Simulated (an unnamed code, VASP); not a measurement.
Cr in VASP and in the unnamed code

File INCAR:

```
ALGO = Normal
EDIFF = 1E-6
ENCUT = 520
GGA = PS
ISIF = 2
ISMEAR = 0
LASPH = T
LCHARG = F
LREAL = F
LWAVE = F
NBANDS = 12
NELM = 100
PREC = Accurate
SIGMA = 0.15
```

File KPOINTS:

```
k-points
0
Gamma
  22 22 22
```

File POSCAR:

```
Cr
1.0
    0.0000000000      1.8400000000      1.8400000000
    1.8400000000      0.0000000000      1.8400000000
    1.8400000000      1.8400000000      0.0000000000
Cr
1
Direct
    0.0000000000      0.0000000000      0.0000000000
```

Input for the unnamed code:

```yaml
crystal:
  lattice:
    - [0.0, 1.84, 1.84]
    - [1.84, 0.0, 1.84]
    - [1.84, 1.84, 0.0]
  atoms:
    - { symbol: Cr, position: [0.0, 0.0, 0.0] }
basis:
  ecutwfc: 420
kpoints:
  mp_grid: { grid: [22, 22, 22] }
hamiltonian:
  xc: pbesol
scf:
  occupations: { method: gaussian, width: 0.15 }
output:
  forces: true
  stress: true
  eigenvalues: true
```

This isn't the form of Cr at room conditions, which is bcc.

Alike in both runs: task single point; functional PBEsol; k mesh 22 × 22 × 22; occupations gaussian, width 0.15 eV; no spin polarisation.

|  | VASP | unnamed code |
| --- | --- | --- |
| version | VASP 6.6.1 | unnamed code |
| potentials or method | VASP PAW PBE potentials, release 64 (Cr_pv) | scalar-relativistic, plane waves, PAW |
| plane-wave cutoff (eV) | 520 | 420 |
| valence electrons in the cell | 12 | 14 |

VASP gave:

* gap on the k mesh at the Fermi level (eV): none
* pressure (GPa): -18.6

**Question.** Estimate the unnamed code's values.

**Answer.** gap on the k mesh at the Fermi level (eV): none; pressure (GPa): -18.2.

A gap of «none» marks a metal or a gap that the smearing closes. The two sets of potentials don't hold the same shells in valence.

Caveats: so large a pressure means that the cell lies far from this level's equilibrium, or that cutoff or potentials fall short (VASP); the potentials were made for another functional, which shifts forces and pressure (VASP); the run has no spin polarisation. Spin polarisation is off, so any magnetic state and its effect on volume and gap are missing.

Time and hardware:

- unnamed code: 3.3 s of wall time on 1 thread (processor not recorded), started by `dft run input.yaml --threads 1 --pin off --max-ram 1228MiB --backend cpu --events-out ev --progress --plain --runs-dir out`.

Each run was timed once on a shared host, so it is rough. A run may also have computed things that aren't shown. The unnamed code was a development build. These times show the scale of the cost.
